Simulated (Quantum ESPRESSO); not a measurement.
# TiAu (Pm-3m) in Quantum ESPRESSO: notebook

The runs below take TiAu through single point, equation of state, with PBEsol.

Everything below comes from runs of Quantum ESPRESSO 7.5. Logs are shortened: lines on timing, memory, paths and dates and some standing lists are left out, and cuts for length are marked.

## (1) The structure

The structure is cubic, space group Pm-3m (No. 221). The conventional cell has a = 3.254 Å, b = 3.254 Å, c = 3.254 Å, α = 90.00°, β = 90.00°, γ = 90.00°. Around Au (site symmetry m-3m) lie 8 Ti at 2.82 Å. Ti (site symmetry m-3m) has 8 Au at 2.82 Å as nearest neighbours.

Measurements of this composition are mostly on another form, of space group No. 51.

## (2) Single point, PBEsol, 16.19 Å³/atom

Input file pw.in:

```
&CONTROL
  calculation = 'scf'
  prefix = 'pwscf'
  outdir = './tmp'
  pseudo_dir = './pseudo'
  tstress = .true.
  disk_io = 'nowf'
/
&SYSTEM
  ibrav = 0
  nat = 2
  ntyp = 2
  ecutwfc = 45
  ecutrho = 360
  nbnd = 18
  occupations = 'smearing'
  smearing = 'fd'
  degauss = 0.00367493
/
&ELECTRONS
  conv_thr = 4d-10
  electron_maxstep = 120
  mixing_beta = 0.5
/
ATOMIC_SPECIES
Au   196.9666 au_pbesol_v1.uspp.F.UPF
Ti    47.8670 ti_pbesol_v1.4.uspp.F.UPF
CELL_PARAMETERS angstrom
   3.1875731978    0.0000000000    0.0000000000
   0.0000000000    3.1875731978    0.0000000000
   0.0000000000    0.0000000000    3.1875731978
ATOMIC_POSITIONS crystal
Au     0.0000000000    0.0000000000    0.0000000000
Ti     0.5000000000    0.5000000000    0.5000000000
K_POINTS automatic
8 8 8 0 0 0
```

Potentials or basis: GBRV 1.5 PBEsol.

Launch:

```
$ OMP_NUM_THREADS=1 mpirun -n 2 pw.x -nk 2 -in pw.in > pw.out
```

pw.out:

```text
This program is part of the open-source Quantum ESPRESSO suite
     for quantum simulation of materials; please cite
[... 13 lines left out ...]
     --------------------
     sticks:   dense  smooth     PW     G-vecs:    dense   smooth      PW
     Sum        1041     517    177                25269     8925    1647

     Using Slab Decomposition

     bravais-lattice index     =            0
     lattice parameter (alat)  =       6.0236  a.u.
     unit-cell volume          =     218.5632 (a.u.)^3
     number of atoms/cell      =            2
     number of atomic types    =            2
     number of electrons       =        23.00
     number of Kohn-Sham states=           18
     kinetic-energy cutoff     =      45.0000  Ry
     charge density cutoff     =     360.0000  Ry
     scf convergence threshold =      4.0E-10
     mixing beta               =       0.5000
     number of iterations used =            8  plain     mixing
     Exchange-correlation= SLA  PW   PSX  PSC
                           (   1   4  10   8   0   0   0)

     celldm(1)=   6.023640  celldm(2)=   0.000000  celldm(3)=   0.000000
     celldm(4)=   0.000000  celldm(5)=   0.000000  celldm(6)=   0.000000

     crystal axes: (cart. coord. in units of alat)
               a(1) = (   1.000000   0.000000   0.000000 )
               a(2) = (   0.000000   1.000000   0.000000 )
               a(3) = (   0.000000   0.000000   1.000000 )

     reciprocal axes: (cart. coord. in units 2 pi/alat)
               b(1) = (  1.000000  0.000000  0.000000 )
               b(2) = (  0.000000  1.000000  0.000000 )
               b(3) = (  0.000000  0.000000  1.000000 )

     PseudoPot. # 1 for Au read from file:
     au_pbesol_v1.uspp.F.UPF
     Pseudo is Ultrasoft + core correction, Zval = 11.0
     Generated by new atomic code, or converted to UPF format
     Using radial grid of  985 points,  7 beta functions with:
                l(1) =   0
                l(2) =   0
                l(3) =   1
                l(4) =   1
                l(5) =   2
                l(6) =   2
                l(7) =   3
     Q(r) pseudized with  6 coefficients,  rinner =    1.900   1.900   1.900
                                                       1.900   1.900   1.900
                                                       1.900

     PseudoPot. # 2 for Ti read from file:
     ti_pbesol_v1.4.uspp.F.UPF
     Pseudo is Ultrasoft + core correction, Zval = 12.0
     Generated by new atomic code, or converted to UPF format
     Using radial grid of  851 points,  6 beta functions with:
                l(1) =   0
                l(2) =   0
                l(3) =   1
                l(4) =   1
                l(5) =   2
                l(6) =   2
     Q(r) pseudized with  6 coefficients,  rinner =    1.000   1.000   1.000
                                                       1.000   1.000

     atomic species   valence    mass     pseudopotential
     Au               11.00   196.96660     Au( 1.00)
     Ti               12.00    47.86700     Ti( 1.00)

     48 Sym. Ops., with inversion, found

   Cartesian axes

     site n.     atom                  positions (alat units)
         1        Au     tau(   1) = (   0.0000000   0.0000000   0.0000000  )
         2        Ti     tau(   2) = (   0.5000000   0.5000000   0.5000000  )

     number of k points=    35  Fermi-Dirac smearing, width (Ry)=  0.0037
                       cart. coord. in units 2pi/alat
        k(    1) = (   0.0000000   0.0000000   0.0000000), wk =   0.0039062
        k(    2) = (   0.0000000   0.0000000   0.1250000), wk =   0.0234375
        k(    3) = (   0.0000000   0.0000000   0.2500000), wk =   0.0234375
        k(    4) = (   0.0000000   0.0000000   0.3750000), wk =   0.0234375
        k(    5) = (   0.0000000   0.0000000  -0.5000000), wk =   0.0117188
        k(    6) = (   0.0000000   0.1250000   0.1250000), wk =   0.0468750
[... 27 lines left out ...]
        k(   34) = (   0.3750000  -0.5000000  -0.5000000), wk =   0.0234375
        k(   35) = (  -0.5000000  -0.5000000  -0.5000000), wk =   0.0039062

     Dense  grid:    25269 G-vectors     FFT dimensions: (  40,  40,  40)

     Smooth grid:     8925 G-vectors     FFT dimensions: (  25,  25,  25)

     Check: negative core charge=   -0.000005

     Initial potential from superposition of free atoms

     starting charge      21.9998, renormalised to      23.0000

     negative rho (up, down):  7.338E-04 0.000E+00
     Starting wfcs are   19 randomized atomic wfcs

     Self-consistent Calculation

     iteration #  1     ecut=    45.00 Ry     beta= 0.50
     Davidson diagonalization with overlap
     ethr =  1.00E-02,  avg # of iterations =  2.7

     negative rho (up, down):  3.907E-04 0.000E+00

     total energy              =    -231.12816791 Ry
     estimated scf accuracy    <       4.79659016 Ry

     iteration #  2     ecut=    45.00 Ry     beta= 0.50
     Davidson diagonalization with overlap
     ethr =  1.00E-02,  avg # of iterations =  2.8

     negative rho (up, down):  5.285E-04 0.000E+00

     total energy              =    -233.72565421 Ry
     estimated scf accuracy    <       6.18860219 Ry
[... 100 lines left out ...]
     iteration # 14     ecut=    45.00 Ry     beta= 0.50
     Davidson diagonalization with overlap
     ethr =  7.85E-12,  avg # of iterations =  3.0

     negative rho (up, down):  5.460E-04 0.000E+00

     total energy              =    -233.94507976 Ry
     estimated scf accuracy    <          7.6E-10 Ry

     iteration # 15     ecut=    45.00 Ry     beta= 0.50
     Davidson diagonalization with overlap
     ethr =  3.32E-12,  avg # of iterations =  2.0

     negative rho (up, down):  5.460E-04 0.000E+00

     End of self-consistent calculation

          k = 0.0000 0.0000 0.0000 (  1141 PWs)   bands (ev):

   -41.1894 -17.4701 -17.4701 -17.4701   6.8362   9.2652   9.2652  11.3578
    11.3578  11.3578  16.2463  16.2463  18.0810  18.0810  18.0810  22.8956
    22.8956  22.8956

          k = 0.0000 0.0000 0.1250 (  1117 PWs)   bands (ev):

   -41.1872 -17.4951 -17.4688 -17.4688   7.1229   9.3509   9.4406  11.2941
    11.2941  11.4019  16.0790  16.2788  17.6663  17.6663  17.9944  21.6459
    23.6828  23.6828

          k = 0.0000 0.0000 0.2500 (  1117 PWs)   bands (ev):

   -41.1818 -17.5551 -17.4657 -17.4657   7.8925   9.5744   9.9515  11.1449
    11.1449  11.5126  15.6608  16.0787  16.9284  16.9284  17.7824  19.6650
    25.5129  25.5129
[... 55 lines left out ...]
          k = 0.0000 0.3750 0.3750 (  1117 PWs)   bands (ev):

   -41.1653 -17.5939 -17.5886 -17.4486   9.1958   9.4821  10.5787  10.7283
    11.6806  12.4726  15.4086  15.9755  16.4841  17.5266  18.0598  18.8899
    22.0386  25.3947

          k = 0.0000 0.3750-0.5000 (  1106 PWs)   bands (ev):

   -41.1634 -17.6131 -17.5873 -17.4462   9.2552   9.2890  10.5193  10.5947
    11.9272  13.4597  14.8476  16.1311  16.5522  17.8311  17.9921  18.4880
    22.0657  24.5394

          k = 0.0000-0.5000-0.5000 (  1092 PWs)   bands (ev):

   -41.1615 -17.6086 -17.6086 -17.4436   9.1306   9.2133  10.4518  10.4518
    12.4841  13.8230  15.5581  15.5581  16.7169  18.0772  18.0772  18.2796
    21.4167  23.9284

          k = 0.1250 0.1250 0.1250 (  1108 PWs)   bands (ev):

   -41.1829 -17.4958 -17.4894 -17.4894   7.6701   9.6424   9.6424  11.1431
    11.1431  11.3821  16.1490  16.1490  16.8151  17.6291  17.6291  22.8902
    22.9338  22.9338

          k = 0.1250 0.1250 0.2500 (  1126 PWs)   bands (ev):

   -41.1778 -17.5498 -17.4876 -17.4862   8.3757   9.8238  10.1173  10.9616
    10.9972  11.3148  15.9217  16.0369  16.6349  16.8767  17.6936  20.7028
    23.9332  24.5483

          k = 0.1250 0.1250 0.3750 (  1115 PWs)   bands (ev):
[... 29 lines left out ...]
          k = 0.1250 0.3750 0.3750 (  1111 PWs)   bands (ev):

   -41.1633 -17.5916 -17.5874 -17.4715   9.4385   9.6633  10.4878  10.5879
    11.6825  12.3978  15.3706  15.7232  16.6659  17.8771  17.9557  19.6269
    21.8801  25.3791

          k = 0.1250 0.3750-0.5000 (  1106 PWs)   bands (ev):

   -41.1613 -17.6114 -17.5858 -17.4692   9.3876   9.5827  10.4176  10.4990
    11.9101  13.4515  14.6537  15.7317  16.7376  18.0138  18.5422  18.9504
    21.9001  24.5177

          k = 0.1250-0.5000-0.5000 (  1112 PWs)   bands (ev):

   -41.1594 -17.6074 -17.6074 -17.4668   9.2459   9.5405  10.3690  10.3690
    12.4914  13.8586  15.1279  15.1279  16.8962  18.2887  18.7911  18.7911
    21.1896  23.8640

          k = 0.2500 0.2500 0.2500 (  1126 PWs)   bands (ev):

   -41.1680 -17.5404 -17.5354 -17.5354   9.5869  10.4681  10.4681  10.6834
    10.6834  10.7912  16.0609  16.0609  17.0479  17.0479  17.2388  22.2952
    22.6750  22.6750

          k = 0.2500 0.2500 0.3750 (  1115 PWs)   bands (ev):

   -41.1632 -17.5917 -17.5322 -17.5303   9.8151  10.3479  10.5107  10.5421
    10.6887  11.8851  15.3037  15.8307  16.7866  17.5944  18.0653  20.6136
    22.7421  24.2771

          k = 0.2500 0.2500-0.5000 (  1106 PWs)   bands (ev):

   -41.1611 -17.6142 -17.5309 -17.5269   9.7672  10.2821  10.4441  10.6124
    10.7106  13.3395  13.9854  15.7162  16.7263  17.8398  18.9189  19.4767
    23.0833  25.5275

          k = 0.2500 0.3750 0.3750 (  1117 PWs)   bands (ev):

   -41.1584 -17.5860 -17.5843 -17.5264   9.7096  10.2802  10.2896  10.5287
    11.6829  12.2621  15.2469  15.2775  17.1802  17.8111  18.9196  21.0339
    21.3980  24.4254

          k = 0.2500 0.3750-0.5000 (  1106 PWs)   bands (ev):

   -41.1564 -17.6073 -17.5825 -17.5243   9.6135  10.1906  10.2722  10.5158
    11.8613  13.4149  14.3090  15.2296  17.2469  18.0657  19.7611  20.0360
    21.4550  24.5564

          k = 0.2500-0.5000-0.5000 (  1104 PWs)   bands (ev):

   -41.1544 -17.6045 -17.6045 -17.5224   9.5258  10.1773  10.1773  10.4630
    12.5092  13.9334  14.4634  14.4634  17.3942  18.3109  20.2881  20.2881
    20.4671  23.7524

          k = 0.3750 0.3750 0.3750 (  1106 PWs)   bands (ev):

   -41.1535 -17.5813 -17.5813 -17.5799   9.8259  10.0867  10.0867  11.6776
    11.6776  12.4222  14.8826  14.8826  17.8317  17.8317  19.8477  20.7789
    22.7060  22.7060

          k = 0.3750 0.3750-0.5000 (  1104 PWs)   bands (ev):

   -41.1514 -17.6032 -17.5800 -17.5780   9.7946  10.0102  10.0756  11.6737
    11.9067  13.4354  14.0721  14.7529  17.8471  18.1603  19.8182  21.2783
    21.6943  24.2575

          k = 0.3750-0.5000-0.5000 (  1084 PWs)   bands (ev):

   -41.1494 -17.6015 -17.6015 -17.5776   9.8073   9.9963   9.9963  11.7337
    12.5270  13.9433  13.9970  13.9970  18.0237  18.3332  19.2961  22.0865
    22.0865  23.8221

          k =-0.5000-0.5000-0.5000 (  1088 PWs)   bands (ev):

   -41.1473 -17.6003 -17.6003 -17.6003   9.9242   9.9242   9.9242  12.5344
    12.5344  13.8334  13.8334  13.8334  18.3425  18.3425  18.5770  23.8824
    23.8824  23.8824

     the Fermi energy is    15.9683 ev

!    total energy              =    -233.94507976 Ry
     estimated scf accuracy    <          9.4E-11 Ry
     smearing contrib. (-TS)   =      -0.00226792 Ry
     internal energy E=F+TS    =    -233.94281184 Ry

     The total energy is F=E-TS. E is the sum of the following terms:
     one-electron contribution =     -25.09426630 Ry
     hartree contribution      =      30.97645119 Ry
     xc contribution           =     -79.85612861 Ry
     ewald contribution        =    -159.96886813 Ry

     convergence has been achieved in  15 iterations

     Computing stress (Cartesian axis) and pressure

     negative rho (up, down):  5.460E-04 0.000E+00
          total   stress  (Ry/bohr**3)                   (kbar)     P=       44.11
   0.00029983   0.00000000   0.00000000           44.11        0.00        0.00
   0.00000000   0.00029983   0.00000000            0.00       44.11        0.00
   0.00000000   0.00000000   0.00029983            0.00        0.00       44.11

=------------------------------------------------------------------------------=
   JOB DONE.
=------------------------------------------------------------------------------=
```

It took 7.8 s on 2 MPI ranks of AMD EPYC 9R45 (Zen 5), shared host; peak memory 0.28 GiB.

What came out:

```yaml
Free_energy: -3182.9850 eV
Pressure: 4.4 GPa
Band_gap_on_the_k_mesh: none (metal or under the smearing width)
```

## (3) Single point, PBEsol, 16.54 Å³/atom

pw.in, as its differences from that of step 2:

```diff
@@ -28,5 +28,5 @@
 CELL_PARAMETERS angstrom
-   3.1875731978    0.0000000000    0.0000000000
-   0.0000000000    3.1875731978    0.0000000000
-   0.0000000000    0.0000000000    3.1875731978
+   3.2100216359    0.0000000000    0.0000000000
+   0.0000000000    3.2100216359    0.0000000000
+   0.0000000000    0.0000000000    3.2100216359
 ATOMIC_POSITIONS crystal
```

Potentials or basis: GBRV 1.5 PBEsol.

Launch:

```
$ OMP_NUM_THREADS=1 mpirun -n 2 pw.x -nk 2 -in pw.in > pw.out
```

It took 7.8 s on 2 MPI ranks of AMD EPYC 9R45 (Zen 5), shared host; peak memory 0.28 GiB.

It converged, with:

| Property | Result |
| --- | --- |
| Free energy | -3182.9962 eV |
| Pressure | 0.8 GPa |
| Band gap on the k mesh | none (metal or under the smearing width) |

## (4) Single point, PBEsol, 16.88 Å³/atom

pw.in, as its differences from that of step 3:

```diff
@@ -28,5 +28,5 @@
 CELL_PARAMETERS angstrom
-   3.2100216359    0.0000000000    0.0000000000
-   0.0000000000    3.2100216359    0.0000000000
-   0.0000000000    0.0000000000    3.2100216359
+   3.2321604158    0.0000000000    0.0000000000
+   0.0000000000    3.2321604158    0.0000000000
+   0.0000000000    0.0000000000    3.2321604158
 ATOMIC_POSITIONS crystal
```

Launch:

```
$ OMP_NUM_THREADS=1 mpirun -n 2 pw.x -nk 2 -in pw.in > pw.out
```

It took 8.4 s on 2 MPI ranks of AMD EPYC 9R45 (Zen 5), shared host; peak memory 0.28 GiB.

It converged, with:

```
Free energy            : -3182.9928 eV
Pressure               : -2.4 GPa
Band gap on the k mesh : none (metal or under the smearing width)
```

## (5) Single point, PBEsol, 17.23 Å³/atom

pw.in, as its differences from that of step 4:

```diff
@@ -28,5 +28,5 @@
 CELL_PARAMETERS angstrom
-   3.2321604158    0.0000000000    0.0000000000
-   0.0000000000    3.2321604158    0.0000000000
-   0.0000000000    0.0000000000    3.2321604158
+   3.2540000000    0.0000000000    0.0000000000
+   0.0000000000    3.2540000000    0.0000000000
+   0.0000000000    0.0000000000    3.2540000000
 ATOMIC_POSITIONS crystal
```

Launch:

```
$ OMP_NUM_THREADS=1 mpirun -n 2 pw.x -nk 2 -in pw.in > pw.out
```

Run time: 8.8 s. Hardware: 2 MPI ranks of AMD EPYC 9R45 (Zen 5), shared host; peak memory 0.3 GiB.

It converged, with:

- Free energy: -3182.9763 eV
- Pressure: -5.3 GPa
- Band gap on the k mesh: none (metal or under the smearing width)

## (6) Single point, PBEsol, 17.57 Å³/atom

pw.in, as its differences from that of step 5:

```diff
@@ -28,5 +28,5 @@
 CELL_PARAMETERS angstrom
-   3.2540000000    0.0000000000    0.0000000000
-   0.0000000000    3.2540000000    0.0000000000
-   0.0000000000    0.0000000000    3.2540000000
+   3.2755502969    0.0000000000    0.0000000000
+   0.0000000000    3.2755502969    0.0000000000
+   0.0000000000    0.0000000000    3.2755502969
 ATOMIC_POSITIONS crystal
```

Potentials or basis: GBRV 1.5 PBEsol.

Launch:

```
$ OMP_NUM_THREADS=1 mpirun -n 2 pw.x -nk 2 -in pw.in > pw.out
```

Wall time 8.7 s (2 MPI ranks of AMD EPYC 9R45 (Zen 5), shared host); peak memory 0.3 GiB.

Results (log left out):

```yaml
Free_energy: -3182.9483 eV
Pressure: -7.8 GPa
Band_gap_on_the_k_mesh: none (metal or under the smearing width)
```

## (7) Single point, PBEsol, 17.92 Å³/atom

pw.in, as its differences from that of step 6:

```diff
@@ -28,5 +28,5 @@
 CELL_PARAMETERS angstrom
-   3.2755502969    0.0000000000    0.0000000000
-   0.0000000000    3.2755502969    0.0000000000
-   0.0000000000    0.0000000000    3.2755502969
+   3.2968207000    0.0000000000    0.0000000000
+   0.0000000000    3.2968207000    0.0000000000
+   0.0000000000    0.0000000000    3.2968207000
 ATOMIC_POSITIONS crystal
```

Launch:

```
$ OMP_NUM_THREADS=1 mpirun -n 2 pw.x -nk 2 -in pw.in > pw.out
```

It took 9.2 s on 2 MPI ranks of AMD EPYC 9R45 (Zen 5), shared host; peak memory 0.3 GiB.

It converged, with:

| Quantity | Value |
| --- | --- |
| Free energy | -3182.9101 eV |
| Pressure | -10.0 GPa |
| Band gap on the k mesh | none (metal or under the smearing width) |

## (8) Single point, PBEsol, 18.26 Å³/atom

pw.in, as its differences from that of step 7:

```diff
@@ -28,5 +28,5 @@
 CELL_PARAMETERS angstrom
-   3.2968207000    0.0000000000    0.0000000000
-   0.0000000000    3.2968207000    0.0000000000
-   0.0000000000    0.0000000000    3.2968207000
+   3.3178201242    0.0000000000    0.0000000000
+   0.0000000000    3.3178201242    0.0000000000
+   0.0000000000    0.0000000000    3.3178201242
 ATOMIC_POSITIONS crystal
```

Launch:

```
$ OMP_NUM_THREADS=1 mpirun -n 2 pw.x -nk 2 -in pw.in > pw.out
```

It took 9.7 s on 2 MPI ranks of AMD EPYC 9R45 (Zen 5), shared host; peak memory 0.3 GiB.

It converged, with:

- Free energy: -3182.8628 eV
- Pressure: -12.0 GPa
- Band gap on the k mesh: none (metal or under the smearing width)

## (9) Equation of state, PBEsol

Potentials or basis: GBRV 1.5 PBEsol.

This step only gathers the single runs of the series.

What came out:

```
Equilibrium volume                      : 16.62 Å³/atom
Bulk modulus                            : 160 GPa
Pressure derivative of the bulk modulus : 4.8
```

Energy against volume, from the lowest point:
```tsv
volume (Å³/atom)	energy (meV/atom)
16.194	5.62
16.538	0.00
16.883	1.71
17.228	9.93
17.572	23.94
17.917	43.07
18.261	66.72
```
